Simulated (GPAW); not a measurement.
Here is a GPAW 26.7.0 calculation.

Contents of run.py:

```python
from ase.filters import FrechetCellFilter
from ase.io import read, write
from ase.optimize import BFGS
from ase.units import GPa
from gpaw import GPAW, PW, setup_paths

setup_paths.insert(0, '.')

atoms = read('Sc.cif')

calc = GPAW(mode=PW(600),
            xc='WC',
            kpts={'size': (7, 7, 4), 'gamma': True},
            occupations={'name': 'fermi-dirac', 'width': 0.05},
            nbands=23,
            convergence={'density': 1e-06, 'energy': 1e-06, 'eigenstates': 1e-10},
            maxiter=150,
            txt='gpaw.txt')
atoms.calc = calc
opt = BFGS(FrechetCellFilter(atoms, scalar_pressure=-1 * GPa), trajectory='relax.traj', logfile='-')
done = opt.run(fmax=0.02, steps=100)
calc.write('gs.gpw')
write('result.traj', atoms)
print('Converged:', done)
print('Cell:', atoms.cell.cellpar().round(4))
print('Volume:', round(atoms.get_volume(), 4))
print(atoms.get_scaled_positions().round(5))
```

The input Sc.cif:

```cif
data_Sc
_cell_length_a 3.30900000
_cell_length_b 3.30900000
_cell_length_c 5.27330000
_cell_angle_alpha 90.00000000
_cell_angle_beta 90.00000000
_cell_angle_gamma 120.00000000
_space_group_name_H-M_alt 'P1'
_space_group_name_Hall 'P 1'
_space_group_IT_number 1
loop_
_space_group_symop_operation_xyz
'x,y,z'
loop_
_atom_site_label
_atom_site_type_symbol
_atom_site_symmetry_multiplicity
_atom_site_Wyckoff_symbol
_atom_site_fract_x
_atom_site_fract_y
_atom_site_fract_z
_atom_site_occupancy
Sc1 Sc 1 a 0.6666666667 0.3333333333 0.7500000000 1
Sc2 Sc 1 a 0.3333333333 0.6666666667 0.2500000000 1
```

Potentials or basis: PAW data sets generated in the run's folder for this functional, pw.

Run with:

```sh
$ gpaw-setup -f WC Sc
$ OMP_NUM_THREADS=1 python run.py
```

(1) What does it give for the space group after relaxing (to 0.05 Å)?

(2) Estimate the band gap on the k mesh.

(3) Estimate the relaxed cell.

Results:

(1) P6_3/mmc (No. 194).

(2) none (metal or under the smearing width).

(3) a = 3.297 Å, b = 3.297 Å, c = 5.108 Å, α = 90.00°, β = 90.00°, γ = 120.00°.

Caveat: the real-space grid changes only in steps as the cell moves.

Time and hardware: the WC cell relaxation behind this (2 atoms in its input) took 1.8 min of wall time on one thread of Arm Neoverse V2. The host was shared with other jobs.
